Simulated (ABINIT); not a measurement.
# Nb (Im-3m) in ABINIT: further runs, part 2 of 2

ABINIT 10.8.3 (patched build).

### 6 Equation of state, PBE

The input, run.abi:

```
# Datasets: one volume each
ndtset 7
getwfk -1
scalecart1 3*0.9795861087
scalecart2 3*0.9864848297
scalecart3 3*0.9932883884
scalecart4 3*1.0000000000
scalecart5 3*1.0066227096
scalecart6 3*1.0131594038
scalecart7 3*1.0196128224

# Pseudopotentials
pp_dirpath "./"
pseudos "Nb.GGA_PBE-JTH.xml"

# Structure
acell 3*1.0
rprim
    -3.1444097851     3.1444097851     3.1444097851
     3.1444097851    -3.1444097851     3.1444097851
     3.1444097851     3.1444097851    -3.1444097851
ntypat 1
znucl 41
natom 1
typat 1
xred
     0.0000000000     0.0000000000     0.0000000000

# Plane-wave basis
ecut 16.0
pawecutdg 32.0

# k points
kptopt 1
ngkpt 11 11 11
nshiftk 1
shiftk 0.0 0.0 0.0

# Exchange and correlation
ixc 11

# Bands and occupations
nband 11
occopt 3
tsmear 0.05 eV

# SCF cycle
nstep 100
tolvrs 1.0e-9

# Output
iomode 3
prtwf 1
prtden 0
prteig 0
prtebands 0
```

Potentials or basis: JTH PAW PBE v2.0.

Run with:

```
$ abinit run.abi > log 2>&1
```

run.abo:

```text
.Version 10.8.3 of ABINIT
 DATASET    1 : space group Im -3 m (#229); Bravais cI (body-center cubic)
================================================================================
 Values of the parameters that define the memory need for DATASET  1.
     intxc =       0    ionmov =       0      iscf =      17    lmnmax =      18
     lnmax =       6     mgfft =      20  mpssoang =       3    mqgrid =    3001
     natom =       1  nloc_mem =       2    nspden =       1   nspinor =       1
    nsppol =       1      nsym =      48    n1xccc =       1    ntypat =       1
    occopt =       3   xclevel =       2
       mpw =         370          nfft =        8000          nkpt =          56
 PAW method is used; the additional fine FFT grid is defined by:
   mgfftf=        30    nfftf =     27000
================================================================================
================================================================================
[... 71 lines left out ...]
 DATASET    7 : space group Im -3 m (#229); Bravais cI (body-center cubic)
================================================================================
 Values of the parameters that define the memory need for DATASET  7.
     intxc =       0    ionmov =       0      iscf =      17    lmnmax =      18
     lnmax =       6     mgfft =      20  mpssoang =       3    mqgrid =    3001
     natom =       1  nloc_mem =       2    nspden =       1   nspinor =       1
    nsppol =       1      nsym =      48    n1xccc =       1    ntypat =       1
    occopt =       3   xclevel =       2
       mpw =         414          nfft =        8000          nkpt =          56
 PAW method is used; the additional fine FFT grid is defined by:
[... 1317 lines left out ...]

 -outvars: echo values of variables after computation  --------
            acell      1.0000000000E+00  1.0000000000E+00  1.0000000000E+00 Bohr
           etotal1    -5.7529457730E+01
           etotal2    -5.7530065336E+01
           etotal3    -5.7530341854E+01
           etotal4    -5.7530315850E+01
           etotal5    -5.7530010107E+01
           etotal6    -5.7529446002E+01
           etotal7    -5.7528649981E+01
            fcart1    -0.0000000000E+00 -0.0000000000E+00 -0.0000000000E+00
            fcart2    -0.0000000000E+00 -0.0000000000E+00 -0.0000000000E+00
            fcart3    -0.0000000000E+00 -0.0000000000E+00 -0.0000000000E+00
            fcart4    -0.0000000000E+00 -0.0000000000E+00 -0.0000000000E+00
            fcart5    -0.0000000000E+00 -0.0000000000E+00 -0.0000000000E+00
            fcart6    -0.0000000000E+00 -0.0000000000E+00 -0.0000000000E+00
            fcart7    -0.0000000000E+00 -0.0000000000E+00 -0.0000000000E+00
            rprim1    -3.0802201455E+00  3.0802201455E+00  3.0802201455E+00
                       3.0802201455E+00 -3.0802201455E+00  3.0802201455E+00
                       3.0802201455E+00  3.0802201455E+00 -3.0802201455E+00
[... 17 lines left out ...]
                       3.2060805358E+00  3.2060805358E+00 -3.2060805358E+00
           strten1    -2.9689769177E-04 -2.9689769177E-04 -2.9689769177E-04
                       0.0000000000E+00  0.0000000000E+00  0.0000000000E+00
           strten2    -1.5945956533E-04 -1.5945956533E-04 -1.5945956533E-04
                       0.0000000000E+00  0.0000000000E+00  0.0000000000E+00
           strten3    -3.2381689184E-05 -3.2381689184E-05 -3.2381689184E-05
                       0.0000000000E+00  0.0000000000E+00  0.0000000000E+00
           strten4     8.4489109140E-05  8.4489109140E-05  8.4489109140E-05
                       0.0000000000E+00  0.0000000000E+00  0.0000000000E+00
           strten5     1.9157586027E-04  1.9157586027E-04  1.9157586027E-04
                       0.0000000000E+00  0.0000000000E+00  0.0000000000E+00
           strten6     2.8944523986E-04  2.8944523986E-04  2.8944523986E-04
                       0.0000000000E+00  0.0000000000E+00  0.0000000000E+00
           strten7     3.7829135274E-04  3.7829135274E-04  3.7829135274E-04
                       0.0000000000E+00  0.0000000000E+00  0.0000000000E+00
 Calculation completed.
```

What came out:

```yaml
Equilibrium_volume: 18.21 Å³/atom
Bulk_modulus: 171 GPa
Pressure_derivative_of_the_bulk_modulus: 3.2
```

Energy against volume, from the lowest point:
```tsv
volume (Å³/atom)	energy (meV/atom)
17.322	24.06
17.691	7.52
18.060	0.00
18.428	0.71
18.797	9.03
19.165	24.38
19.534	46.04
```

Caveat: pressures at fixed basis lie under the slope of the energies.

### 7 Overview

| task | level | potentials or basis | spin | cutoff (eV) | fine-grid cutoff | dispersion computed by | gap on the mesh (eV) | pressure (GPa) | V0 of scaled cells (Å³/atom) | B0 (GPa) |
| --- | --- | --- | --- | --- | --- | --- | --- | --- | --- | --- |
| band structure | AM05 | JTH PAW PBE v2.0 | SOC, no magnetisation | 435 | 870.764 eV | - | none | -8.6 | - | - |
| band structure | rPW86PBE | JTH PAW PBE v2.0 | SOC, no magnetisation | 435 | 870.764 eV | - | none | 4.2 | - | - |
| band structure | LDA | PseudoDojo NC SR LDA v0.4.1 standard | off | 1116 | - | - | none | -11.5 | - | - |
| equation of state | RPBE+D4 | JTH PAW PBE v2.0 | off | 435 | 870.764 eV | dftd4 4.3.1 | - | - | 17.98 | 171 |
| equation of state | PBE | JTH PAW PBE v2.0 | off | 435 | 870.764 eV | - | - | - | 18.21 | 171 |

Alike in all rows: cell as given; k mesh 11 × 11 × 11; smearing fermi-dirac 0.05 eV.

Caveats: the PAW data sets were made with another functional, which shifts forces and pressure a little (some runs); pressures at fixed basis lie under the slope of the energies (some runs).

Total energies depend on the potentials used, so only differences within one code and one set of settings carry meaning.

### 8 Against experiment

Step 5. Against the measured bulk modulus of Nb, 169 GPa (quoted in “Pressure effects on the electronic structure and superconductivity of (TaNb)0.67(HfZrTi)0.33 high entropy alloy”, 2019, arxiv:1910.08312), the calculated 171 GPa is off by +1.3 %. The fit is for a static lattice scaled at fixed shape and fixed fractional positions.

Step 6. Measured bulk modulus of Nb: 169 GPa (quoted in “Pressure effects on the electronic structure and superconductivity of (TaNb)0.67(HfZrTi)0.33 high entropy alloy”, 2019, arxiv:1910.08312). This calculation gives 171 GPa (+1.4 %). The fit is for a static lattice scaled at fixed shape and fixed fractional positions.
